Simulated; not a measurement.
# LaRuSi

**The experiment.** The Crystallography Open Database holds a cell as deposited of tetragonal LaRuSi (space group P4/nmm), temperature not stated (1993): a, c = 4.211, 7.078 Å, 20.92 Å³/atom.

Method: PBE, scalar-relativistic; no spin polarisation; PAW, 420 eV, 8×8×4 k-mesh, Gaussian smearing of 0.05 eV. The datasets are the program's generated set soft_2.

```cif
data_structure
_symmetry_space_group_name_H-M 'P 1'
_symmetry_Int_Tables_number 1
_cell_length_a 4.2531
_cell_length_b 4.2531
_cell_length_c 7.1810
_cell_angle_alpha 90.000
_cell_angle_beta 90.000
_cell_angle_gamma 90.000
_cell_volume 129.89
loop_
_atom_site_label
_atom_site_type_symbol
_atom_site_fract_x
_atom_site_fract_y
_atom_site_fract_z
_atom_site_occupancy
La1 La 0.50000 0.00000 0.68393 1
La2 La 0.00000 0.50000 0.31607 1
Si1 Si 0.50000 0.00000 0.16540 1
Si2 Si 0.00000 0.50000 0.83460 1
Ru1 Ru 0.00000 0.00000 0.00000 1
Ru2 Ru 0.50000 0.50000 0.00000 1
```

The chain of runs began from a cell as deposited in COD, expanded in volume.

The cell above was scaled in volume, and shape and atoms were relaxed at each volume within its symmetry. Energies are counted from the cell above.

Cell and atoms are those of this level's equilibrium.

```json
{"V (Å³/atom)": "20.46", "ΔE (meV/atom)": "15.1", "P (GPa)": "4.3"}
{"V (Å³/atom)": "20.78", "ΔE (meV/atom)": "7.7", "P (GPa)": "3.0"}
{"V (Å³/atom)": "21.22", "ΔE (meV/atom)": "1.8", "P (GPa)": "1.4"}
{"V (Å³/atom)": "21.65", "ΔE (meV/atom)": "0.0", "P (GPa)": "0.0"}
{"V (Å³/atom)": "22.08", "ΔE (meV/atom)": "1.5", "P (GPa)": "-1.1"}
{"V (Å³/atom)": "22.51", "ΔE (meV/atom)": "5.7", "P (GPa)": "-1.9"}
{"V (Å³/atom)": "23.16", "ΔE (meV/atom)": "15.2", "P (GPa)": "-2.6"}
{"V (Å³/atom)": "23.81", "ΔE (meV/atom)": "26.7", "P (GPa)": "-3.0"}
```

(1) Can a bulk modulus be trusted from these points?

Answer:

(1) No. The energies are smooth (scatter 0.11 meV/atom), but the fit's B0′ of 11.7 is out of the usual range: the curve is too flat or too lopsided over this range, or mesh noise enters, and a third-order form can't fix it.

**Against experiment.** PBE gives 4.253, 7.181 Å and 21.65 Å³/atom, +3.5 % in volume (+1.2 % in length) from the database's cell. PBE usually overestimates volumes by a few per cent.

No spin–orbit coupling, a notable omission for heavy elements. The run is a metal.

Wall times with 6 atoms in the input, where recorded: PBE fixed-volume relaxation (7 runs), 23 to 34 s each; PBE single point, 33 s. They ran on 4 threads of Arm Neoverse V1. Launch command: `dft run input.yaml --threads 4 --pin off --max-ram 8192MiB --backend cpu --events-out ev --progress --plain --runs-dir out`. This isn't a like-for-like benchmark. The hosts were shared, and the program was a development build.
